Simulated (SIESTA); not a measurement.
# NbW (Cmmm) in SIESTA: settings compared, part 2 of 2

SIESTA 5.4.2. The steps go on from the part before.

## 3. Single point, PBE (atoms moved at random, drawn with an rms of 0.05 Å)

File NbW.fdf:

```
SystemName                      NbW
SystemLabel                     NbW
NumberOfSpecies                 2
NumberOfAtoms                   2
%block ChemicalSpeciesLabel
  1  74 W
  2  41 Nb
%endblock ChemicalSpeciesLabel

LatticeConstant                 1.0 Ang
%block LatticeVectors
     1.6174292500    -2.2736268592     0.0000000000
     1.6174292500     2.2736268592     0.0000000000
     0.0000000000     0.0000000000     4.5984946638
%endblock LatticeVectors
AtomicCoordinatesFormat         Fractional
%block AtomicCoordinatesAndAtomicSpecies
     0.4916020000     0.5051060000     0.5036180000  1  W
    -0.0025430000     0.0145110000     0.0031080000  2  Nb
%endblock AtomicCoordinatesAndAtomicSpecies

%block kgrid.MonkhorstPack
   10   0   0  0.0
    0  10   0  0.0
    0   0   6  0.0
%endblock kgrid.MonkhorstPack
XC.Functional                   GGA
XC.Authors                      PBE
PAO.BasisSize                   DZP
PAO.EnergyShift                 0.003 Ry
Mesh.Cutoff                     800 Ry
OccupationFunction              FD
ElectronicTemperature           0.05 eV
MaxSCFIterations                120
SCF.MustConverge                false
SCF.Mixer.Method                Pulay
SCF.Mixer.Weight                0.25
SCF.Mixer.History               8
SCF.DM.Tolerance                5.0e-05
SCF.H.Tolerance                 1.0e-03 eV
WriteForces                     true
Charge.Mulliken                 end
%block PAO.Basis
  W 5
  n=5 0 2
    3.045 0.000
  n=6 0 2
    7.641 0.000
  n=5 1 2
    3.655 0.000
  n=6 1 1
    7.641
  n=5 2 2
    6.655 0.000
  Nb 5
  n=4 0 2
    3.366 0.000
  n=5 0 2
    9.205 0.000
  n=4 1 2
    3.905 0.000
  n=5 1 1
    9.205
  n=4 2 2
    7.356 0.000
%endblock PAO.Basis
```

Potentials or basis: PseudoDojo 0.4 standard (PBE files), DZP (energy shift 0.003 Ry; two zetas on semicore shells).

Command:

```sh
siesta < NbW.fdf > NbW.out 2>&1
```

NbW.out:

```text
Version         : 5.4.2

[... 6 lines left out ...]
 NOTE: Please see the manual for full details and compatibility measures.

reinit: Reading from standard input
reinit: Dumping input in INPUT_TMP.88444
************************** Dump of input data file ****************************
SystemName                      NbW
SystemLabel                     NbW
NumberOfSpecies                 2
NumberOfAtoms                   2
%block ChemicalSpeciesLabel
  1  74 W
  2  41 Nb
%endblock ChemicalSpeciesLabel
LatticeConstant                 1.0 Ang
%block LatticeVectors
     1.6174292500    -2.2736268592     0.0000000000
     1.6174292500     2.2736268592     0.0000000000
     0.0000000000     0.0000000000     4.5984946638
%endblock LatticeVectors
AtomicCoordinatesFormat         Fractional
%block AtomicCoordinatesAndAtomicSpecies
     0.4916020000     0.5051060000     0.5036180000  1  W
    -0.0025430000     0.0145110000     0.0031080000  2  Nb
%endblock AtomicCoordinatesAndAtomicSpecies
%block kgrid.MonkhorstPack
   10   0   0  0.0
    0  10   0  0.0
    0   0   6  0.0
%endblock kgrid.MonkhorstPack
XC.Functional                   GGA
XC.Authors                      PBE
PAO.BasisSize                   DZP
[... 786 lines left out ...]

siesta: Pressure (static):
siesta:                Solid            Molecule  Units
siesta:           0.00021752          0.00019204  Ry/Bohr**3
siesta:           0.01997201          0.01763221  eV/Ang**3
siesta:          31.99869534         28.24991846  kBar

Basis Enthalpy Calculation:
    Basis Pressure for species 1(W) :      0.2000000 GPa
    Basis Pressure for species 2(Nb) :      0.2000000 GPa

    Orbital volume contribution        =           3.070553 eV
    (Free)E + p_basis*V_orbitals       =       -3755.347647 eV
    (Free)Eharris+ p_basis*V_orbitals  =       -3755.347648 eV

mulliken: Atomic and Orbital Populations:

Species: W
Atom  Qatom  Qorb
               5s      5s      6s      6s      5py     5pz     5px     5py
               5pz     5px     6py     6pz     6px     5dxy    5dyz    5dz2
               5dxz    5dx2-y2 5dxy    5dyz    5dz2    5dxz    5dx2-y2
   1 13.636   1.812   0.034   0.462   0.029   1.927   1.931   1.929   0.067
              0.066   0.068   0.217   0.196   0.143   1.278   1.003   1.141

              1.099   0.974  -0.205  -0.161  -0.146  -0.090  -0.137

Species: Nb
Atom  Qatom  Qorb
               4s      4s      5s      5s      4py     4pz     4px     4py
               4pz     4px     5py     5pz     5px     4dxy    4dyz    4dz2
               4dxz    4dx2-y2 4dxy    4dyz    4dz2    4dxz    4dx2-y2
   2 13.364   1.799   0.053   0.370   0.379   1.896   1.895   1.898   0.089
              0.092   0.092   0.144   0.318   0.169   0.883   0.902   0.993

              1.132   0.968  -0.018  -0.186  -0.136  -0.205  -0.163

mulliken: Qtot =       27.000

Mulliken Atomic Populations:
Atom #   charge [q] valence [e]  Species
     1     0.363825   13.636175  W
     2    -0.363825   13.363825  Nb
 Total     0.000000

Job completed
```

What came out:

```
Free energy            : -3758.4182 eV
Pressure               : 3.2 GPa
Largest force          : 0.204 eV/Å
Band gap on the k mesh : none (metal or under the smearing width)
```

Forces on the atoms (eV/Å):
```
W    0.195  0.051 -0.031
Nb  -0.195 -0.051  0.032
```

Stress tensor (GPa, compression positive):
```
 2.86 -0.01 -0.01
-0.01  3.54 -0.01
-0.01 -0.01  3.20
```

Levels at points of the mesh, in eV from the Fermi level:
```csv
k point,band 11,band 12,band 13,band 14,band 15,band 16,band 17,band 18
"(0.00, 0.00, 0.00)",-2.38,-0.12,-0.09,-0.02,1.83,2.83,2.98,3.49
"(0.50, 0.00, 0.00)",-2.16,-1.83,-0.99,-0.87,2.46,3.25,3.52,4.36
"(0.00, 0.50, 0.00)",-2.17,-1.82,-0.98,-0.88,2.46,3.24,3.52,4.36
"(0.50, 0.50, 0.00)",-4.36,-2.26,1.95,3.01,3.85,5.59,5.70,5.71
"(0.00, 0.00, 0.50)",-1.77,-0.97,-0.88,-0.42,2.22,2.29,2.92,3.00
"(0.50, 0.00, 0.50)",-2.46,-2.06,1.51,2.32,2.99,3.02,3.83,4.15
"(0.00, 0.50, 0.50)",-2.46,-2.06,1.51,2.32,2.99,3.02,3.83,4.15
"(0.50, 0.50, 0.50)",-2.48,-2.25,0.15,0.70,0.97,1.93,5.92,6.50
```

Caveat: short orbitals over semicore shells can move pressures by several GPa; the basis of atomic orbitals isn't converged, which shifts pressures, moduli and gaps. The run has no spin-orbit coupling, so splittings on W are missing.

## 4. Single point, PBEsol

Changes to NbW.fdf since step 3:

```diff
@@ -17,4 +17,4 @@
 %block AtomicCoordinatesAndAtomicSpecies
-     0.4916020000     0.5051060000     0.5036180000  1  W
-    -0.0025430000     0.0145110000     0.0031080000  2  Nb
+     0.5000000000     0.5000000000     0.5000000000  1  W
+     0.0000000000     0.0000000000     0.0000000000  2  Nb
 %endblock AtomicCoordinatesAndAtomicSpecies
@@ -27,3 +27,3 @@
 XC.Functional                   GGA
-XC.Authors                      PBE
+XC.Authors                      PBEsol
 PAO.BasisSize                   DZP
@@ -42,2 +42,6 @@
 Charge.Mulliken                 end
+Charge.Hirshfeld                end
+Charge.Voronoi                  end
+SaveRho                         true
+SaveElectrostaticPotential      true
 %block PAO.Basis
@@ -47,3 +51,3 @@
   n=6 0 2
-    7.641 0.000
+    7.595 0.000
   n=5 1 2
@@ -51,5 +55,5 @@
   n=6 1 1
-    7.641
+    7.595
   n=5 2 2
-    6.655 0.000
+    6.615 0.000
   Nb 5
@@ -58,3 +62,3 @@
   n=5 0 2
-    9.205 0.000
+    9.113 0.000
   n=4 1 2
@@ -62,5 +66,5 @@
   n=5 1 1
-    9.205
+    9.113
   n=4 2 2
-    7.356 0.000
+    7.312 0.000
 %endblock PAO.Basis
```

Potentials or basis: PseudoDojo 0.4 standard (PBEsol files), DZP (energy shift 0.003 Ry; two zetas on semicore shells).

Command:

```sh
siesta < NbW.fdf > NbW.out 2>&1
```

NbW.out:

```text
Version         : 5.4.2

[... 6 lines left out ...]
 NOTE: Please see the manual for full details and compatibility measures.

reinit: Reading from standard input
reinit: Dumping input in INPUT_TMP.14092
************************** Dump of input data file ****************************
SystemName                      NbW
SystemLabel                     NbW
NumberOfSpecies                 2
NumberOfAtoms                   2
%block ChemicalSpeciesLabel
  1  74 W
  2  41 Nb
%endblock ChemicalSpeciesLabel
LatticeConstant                 1.0 Ang
%block LatticeVectors
     1.6174292500    -2.2736268592     0.0000000000
     1.6174292500     2.2736268592     0.0000000000
     0.0000000000     0.0000000000     4.5984946638
%endblock LatticeVectors
AtomicCoordinatesFormat         Fractional
%block AtomicCoordinatesAndAtomicSpecies
     0.5000000000     0.5000000000     0.5000000000  1  W
     0.0000000000     0.0000000000     0.0000000000  2  Nb
%endblock AtomicCoordinatesAndAtomicSpecies
%block kgrid.MonkhorstPack
   10   0   0  0.0
    0  10   0  0.0
    0   0   6  0.0
%endblock kgrid.MonkhorstPack
XC.Functional                   GGA
XC.Authors                      PBEsol
PAO.BasisSize                   DZP
[... 791 lines left out ...]
    Basis Pressure for species 1(W) :      0.2000000 GPa
    Basis Pressure for species 2(Nb) :      0.2000000 GPa

    Orbital volume contribution        =           3.003303 eV
    (Free)E + p_basis*V_orbitals       =       -3753.903999 eV
    (Free)Eharris+ p_basis*V_orbitals  =       -3753.903999 eV

mulliken: Atomic and Orbital Populations:

Species: W
Atom  Qatom  Qorb
               5s      5s      6s      6s      5py     5pz     5px     5py
               5pz     5px     6py     6pz     6px     5dxy    5dyz    5dz2
               5dxz    5dx2-y2 5dxy    5dyz    5dz2    5dxz    5dx2-y2
   1 13.626   1.812   0.034   0.486   0.016   1.930   1.933   1.932   0.064
              0.064   0.065   0.212   0.193   0.139   1.269   0.988   1.129

              1.092   0.962  -0.198  -0.150  -0.137  -0.084  -0.127

Species: Nb
Atom  Qatom  Qorb
               4s      4s      5s      5s      4py     4pz     4px     4py
               4pz     4px     5py     5pz     5px     4dxy    4dyz    4dz2
               4dxz    4dx2-y2 4dxy    4dyz    4dz2    4dxz    4dx2-y2
   2 13.374   1.800   0.052   0.419   0.348   1.899   1.899   1.902   0.085
              0.088   0.088   0.139   0.321   0.167   0.880   0.893   0.985

              1.125   0.954  -0.014  -0.179  -0.129  -0.198  -0.152

mulliken: Qtot =       27.000

Mulliken Atomic Populations:
Atom #   charge [q] valence [e]  Species
     1     0.373573   13.626427  W
     2    -0.373573   13.373573  Nb
 Total    -0.000000

Hirshfeld Atomic Populations:
Atom #   charge [q] valence [e]  Species
     1    -0.018510   14.018510  W
     2     0.018510   12.981490  Nb
 Total    -0.000000

Voronoi Atomic Populations:
Atom #   charge [q] valence [e]  Species
     1     0.000791   13.999209  W
     2    -0.000791   13.000791  Nb
 Total    -0.000000

Job completed
```

Results:

```yaml
Free_energy: -3756.9073 eV
Pressure: -4.1 GPa
Band_gap_on_the_k_mesh: none (metal or under the smearing width)
Hirshfeld_charges: W -0.02; Nb +0.02 e
```

Stress tensor (GPa, compression positive):
```
-4.38  0.00  0.00
 0.00 -3.74  0.00
 0.00  0.00 -4.10
```

Levels at points of the mesh, in eV from the Fermi level:
| k point | band 12 | band 13 | band 14 | band 15 | band 16 | band 17 |
| --- | --- | --- | --- | --- | --- | --- |
| (0.00, 0.00, 0.00) | -0.11 | -0.09 | -0.02 | 1.84 | 2.81 | 2.97 |
| (0.50, 0.00, 0.00) | -1.84 | -0.98 | -0.88 | 2.46 | 3.24 | 3.50 |
| (0.00, 0.50, 0.00) | -1.84 | -0.98 | -0.88 | 2.46 | 3.24 | 3.50 |
| (0.50, 0.50, 0.00) | -2.27 | 1.96 | 3.01 | 3.84 | 5.62 | 5.72 |
| (0.00, 0.00, 0.50) | -0.97 | -0.88 | -0.42 | 2.22 | 2.27 | 2.94 |
| (0.50, 0.00, 0.50) | -2.06 | 1.52 | 2.33 | 2.98 | 3.01 | 3.83 |
| (0.00, 0.50, 0.50) | -2.06 | 1.52 | 2.33 | 2.98 | 3.01 | 3.83 |
| (0.50, 0.50, 0.50) | -2.26 | 0.16 | 0.77 | 0.89 | 1.92 | 5.93 |

Caveat: Mulliken charges of long-ranged orbitals can have an unphysical sign; short orbitals over semicore shells can move pressures by several GPa; the basis of atomic orbitals isn't converged, which shifts pressures, moduli and gaps. Spin-orbit coupling is left out, which matters for the levels of W.

## 5. Single point, PBEsol (atoms moved at random, drawn with an rms of 0.05 Å)

Changes to NbW.fdf since step 4:

```diff
@@ -17,4 +17,4 @@
 %block AtomicCoordinatesAndAtomicSpecies
-     0.5000000000     0.5000000000     0.5000000000  1  W
-     0.0000000000     0.0000000000     0.0000000000  2  Nb
+     0.4916020000     0.5051060000     0.5036180000  1  W
+    -0.0025430000     0.0145110000     0.0031080000  2  Nb
 %endblock AtomicCoordinatesAndAtomicSpecies
@@ -42,6 +42,2 @@
 Charge.Mulliken                 end
-Charge.Hirshfeld                end
-Charge.Voronoi                  end
-SaveRho                         true
-SaveElectrostaticPotential      true
 %block PAO.Basis
```

Potentials or basis: PseudoDojo 0.4 standard (PBEsol files), DZP (energy shift 0.003 Ry; two zetas on semicore shells).

Command:

```sh
siesta < NbW.fdf > NbW.out 2>&1
```

NbW.out:

```text
Version         : 5.4.2

[... 6 lines left out ...]
 NOTE: Please see the manual for full details and compatibility measures.

reinit: Reading from standard input
reinit: Dumping input in INPUT_TMP.19882
************************** Dump of input data file ****************************
SystemName                      NbW
SystemLabel                     NbW
NumberOfSpecies                 2
NumberOfAtoms                   2
%block ChemicalSpeciesLabel
  1  74 W
  2  41 Nb
%endblock ChemicalSpeciesLabel
LatticeConstant                 1.0 Ang
%block LatticeVectors
     1.6174292500    -2.2736268592     0.0000000000
     1.6174292500     2.2736268592     0.0000000000
     0.0000000000     0.0000000000     4.5984946638
%endblock LatticeVectors
AtomicCoordinatesFormat         Fractional
%block AtomicCoordinatesAndAtomicSpecies
     0.4916020000     0.5051060000     0.5036180000  1  W
    -0.0025430000     0.0145110000     0.0031080000  2  Nb
%endblock AtomicCoordinatesAndAtomicSpecies
%block kgrid.MonkhorstPack
   10   0   0  0.0
    0  10   0  0.0
    0   0   6  0.0
%endblock kgrid.MonkhorstPack
XC.Functional                   GGA
XC.Authors                      PBEsol
[... 786 lines left out ...]

siesta: Pressure (static):
siesta:                Solid            Molecule  Units
siesta:          -0.00027566         -0.00030093  Ry/Bohr**3
siesta:          -0.02531016         -0.02762986  eV/Ang**3
siesta:         -40.55135177        -44.26790922  kBar

Basis Enthalpy Calculation:
    Basis Pressure for species 1(W) :      0.2000000 GPa
    Basis Pressure for species 2(Nb) :      0.2000000 GPa

    Orbital volume contribution        =           3.003303 eV
    (Free)E + p_basis*V_orbitals       =       -3753.901388 eV
    (Free)Eharris+ p_basis*V_orbitals  =       -3753.901388 eV

mulliken: Atomic and Orbital Populations:

Species: W
Atom  Qatom  Qorb
               5s      5s      6s      6s      5py     5pz     5px     5py
               5pz     5px     6py     6pz     6px     5dxy    5dyz    5dz2
               5dxz    5dx2-y2 5dxy    5dyz    5dz2    5dxz    5dx2-y2
   1 13.627   1.812   0.034   0.486   0.016   1.930   1.933   1.932   0.064
              0.064   0.065   0.212   0.193   0.140   1.269   0.989   1.129

              1.092   0.962  -0.198  -0.150  -0.137  -0.084  -0.127

Species: Nb
Atom  Qatom  Qorb
               4s      4s      5s      5s      4py     4pz     4px     4py
               4pz     4px     5py     5pz     5px     4dxy    4dyz    4dz2
               4dxz    4dx2-y2 4dxy    4dyz    4dz2    4dxz    4dx2-y2
   2 13.373   1.800   0.052   0.418   0.349   1.899   1.899   1.902   0.085
              0.088   0.088   0.139   0.321   0.167   0.880   0.893   0.985

              1.125   0.954  -0.014  -0.179  -0.128  -0.198  -0.152

mulliken: Qtot =       27.000

Mulliken Atomic Populations:
Atom #   charge [q] valence [e]  Species
     1     0.373463   13.626537  W
     2    -0.373463   13.373463  Nb
 Total    -0.000000

Job completed
```

Results:

| Quantity | Value |
| --- | --- |
| Free energy | -3756.9047 eV |
| Pressure | -4.1 GPa |
| Largest force | 0.200 eV/Å |
| Band gap on the k mesh | none (metal or under the smearing width) |

Forces in eV/Å, atoms in the order of the input:
```
W    0.191  0.051 -0.030
Nb  -0.191 -0.052  0.030
```

Levels at points of the mesh, in eV from the Fermi level:
| k point | band 12 | band 13 | band 14 | band 15 | band 16 | band 17 |
| --- | --- | --- | --- | --- | --- | --- |
| (0.00, 0.00, 0.00) | -0.11 | -0.09 | -0.02 | 1.84 | 2.81 | 2.97 |
| (0.50, 0.00, 0.00) | -1.83 | -0.99 | -0.87 | 2.45 | 3.25 | 3.50 |
| (0.00, 0.50, 0.00) | -1.82 | -0.98 | -0.88 | 2.46 | 3.24 | 3.50 |
| (0.50, 0.50, 0.00) | -2.27 | 1.96 | 3.01 | 3.84 | 5.61 | 5.72 |
| (0.00, 0.00, 0.50) | -0.97 | -0.88 | -0.42 | 2.22 | 2.27 | 2.94 |
| (0.50, 0.00, 0.50) | -2.06 | 1.52 | 2.33 | 2.98 | 3.01 | 3.82 |
| (0.00, 0.50, 0.50) | -2.06 | 1.52 | 2.33 | 2.98 | 3.01 | 3.83 |
| (0.50, 0.50, 0.50) | -2.26 | 0.15 | 0.70 | 0.96 | 1.92 | 5.93 |

Caveat: short orbitals over semicore shells can move pressures by several GPa; the basis of atomic orbitals isn't converged, which shifts pressures, moduli and gaps.

## 6. Overview

```tsv
level	potentials or basis	cell	gap on the mesh (eV)	pressure (GPa)	largest force (eV/Å)
PBE	PseudoDojo 0.4 standard (PBE files), DZP (energy shift 0.003 Ry; two zetas on semicore shells)	as given	none	3.2	-
PBE	PseudoDojo 0.4 standard (PBE files), DZP (energy shift 0.003 Ry; two zetas on semicore shells)	atoms moved at random, drawn with an rms of 0.05 Å	none	3.2	0.20
PBEsol	PseudoDojo 0.4 standard (PBEsol files), DZP (energy shift 0.003 Ry; two zetas on semicore shells)	as given	none	-4.1	-
PBEsol	PseudoDojo 0.4 standard (PBEsol files), DZP (energy shift 0.003 Ry; two zetas on semicore shells)	atoms moved at random, drawn with an rms of 0.05 Å	none	-4.1	0.20
```

Alike in all rows: task single point; no spin polarisation; k mesh 10 × 10 × 6; smearing fermi-dirac 0.05 eV; grid cutoff 800 Ry; energy shift 0.003 Ry.

Caveats: short orbitals over semicore shells can move pressures by several GPa; the basis of atomic orbitals isn't converged, which shifts pressures, moduli and gaps.

Total energies depend on the potentials used, so only differences within one code and one set of settings carry meaning.
